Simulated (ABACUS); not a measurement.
A run of ABACUS 3.10.1 is set up as follows.

File INPUT:

```
INPUT_PARAMETERS
suffix              CrN
calculation         scf
basis_type          pw
pseudo_dir          ./
symmetry            1
dft_functional      pbe
ecutwfc             95
pseudo_rcut         10
nspin               2
nbands              16
ks_solver           dav
smearing_method     fd
smearing_sigma      0.00367493
scf_thr             1e-08
scf_nmax            100
mixing_type         broyden
mixing_beta         0.4
cal_force           1
cal_stress          1
kpar                4
```

Contents of STRU:

```
ATOMIC_SPECIES
Cr 51.9961 Cr.upf
N 14.0070 N.upf

LATTICE_CONSTANT
1.8897261246

LATTICE_VECTORS
1.5045756221 0.8686671404 2.2801290340
-1.5045756221 0.8686671404 2.2801290340
0.0000000000 -1.7373342808 2.2801290340

ATOMIC_POSITIONS
Direct

Cr
0.0
1
0.0113410000 0.0004390000 -0.0125120000 1 1 1 mag 3

N
0.0
1
0.4870630000 0.5224700000 0.4851020000 1 1 1 mag 0
```

The input KPT:

```
K_POINTS
0
Gamma
11 11 11 0 0 0
```

Potentials or basis: PseudoDojo NC SR 0.4.1 PBE standard, plane waves.

Launch:

```sh
$ OMP_NUM_THREADS=1 mpirun -np 4 abacus > log
```

Question: What does it give for the net moment?

Answer: 2.60 μB per cell.

Question: What does it give for the absolute moment?

Answer: 2.67 μB per cell.

Stress tensor (GPa, compression positive):
```
-2.82 -0.12  0.22
-0.12 -3.79 -0.40
 0.22 -0.40 13.49
```

Caveat: a cell with one magnetic atom can't hold antiferromagnetic order, which such compounds often take.

The PBE single point behind this (2 atoms in its input) took 4.9 min on 4 MPI ranks of Intel Xeon Platinum 8259CL (Skylake/Cascade Lake). The host was shared, so the time is rough.
